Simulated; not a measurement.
Level of theory: DFT PBE, scalar-relativistic, plane waves, PAW. All cells share a 420 eV cutoff and Γ-centred k meshes spaced at most about 0.3 Å⁻¹ (about 0.25 or finer for metals, 2π included). No spin polarisation in the final relaxations.

Temperature and zero-point effects are left out.

Compare these two cells of Al₃Ni₂, each relaxed at this level.

A.

```yaml
crystal:
  lattice:
    - [3.84192, 0.00000, 0.00000]
    - [-1.92096, 3.32720, 0.00000]
    - [0.00000, 0.00000, 7.82145]
  atoms:
    - { symbol: Al, position: [0.00000, 0.00000, 0.16969] }
    - { symbol: Al, position: [0.00000, 0.00000, 0.83031] }
    - { symbol: Al, position: [0.00000, 0.00000, 0.50000] }
    - { symbol: Ni, position: [0.33333, 0.66667, 0.00000] }
    - { symbol: Ni, position: [0.66667, 0.33333, 0.00000] }
```

B.

```yaml
crystal:
  lattice:
    - [4.38438, 0.00000, 0.00000]
    - [0.00000, 4.38438, 0.00000]
    - [0.00000, 0.00000, 4.38438]
  atoms:
    - { symbol: Al, position: [0.50000, 0.00000, 0.00000] }
    - { symbol: Al, position: [0.00000, 0.50000, 0.00000] }
    - { symbol: Al, position: [0.00000, 0.00000, 0.50000] }
    - { symbol: Ni, position: [0.50000, 0.50000, 0.50000] }
    - { symbol: Ni, position: [0.00000, 0.00000, 0.00000] }
```

Task: Which form is favoured at zero pressure, and by what margin per atom?

Result: B is lower, by 40 meV/atom. A has space group P6/mmm (No. 191), 20.0 Å³/atom and no gap on its mesh; B has space group Pm-3m (No. 221), 16.9 Å³/atom and no gap. Counting all near atoms (those within 1.25 times the shortest distance at each site; a plus sign parts nearer from farther groups; a slash parts the counts of unlike sites), A has Al 2/8, Ni 3+6 and B has Al 2, Ni 6/12+8. The denser one is the lower, and pressure would at first widen the difference. Even the lower one lies +0.16 eV/atom against the reference forms of the elements (uncorrected), so neither is stable at this level. In A, around Al on a site of symmetry 6mm lie 2 Al at 2.58–2.65 Å and 6 Ni at 2.58 Å; around Al on a site of symmetry 6/mmm lie 2 Al at 2.58 Å; around Ni lie 3 Ni at 2.22 Å and 6 Al at 2.58 Å. In B, Al is surrounded by 2 Ni at 2.19 Å, 4 Ni at 3.10 Å and 8 Al at 3.10 Å; around Ni on its first site lie 12 Al at 3.10 Å; Ni on its second site has 6 Al at 2.19 Å. Both come from invented guesses. A third cell relaxed alike, in P-3m1 (a Materials Project cell), lies 0.77 eV/atom below the lower of the two.

Trial moments died out on the coarse mesh in P6/mmm and Pm-3m; another magnetic start might hold. Cells relaxed within their symmetry can be saddle points.

Wall-clock times with 5 atoms in the input, where recorded: PBE single point (2 runs), 5.7 to 14 s each; PBE cell relaxation (3 runs), 20 to 60 s each. They ran on one thread of Arm Neoverse V1. Launch command: `dft run input.yaml --threads 1 --pin off --max-ram 2560MiB --backend cpu --events-out ev --progress --plain --runs-dir out`. Each time covers all that its run computed. The hosts were shared, so the times are rough. The program was a development build.
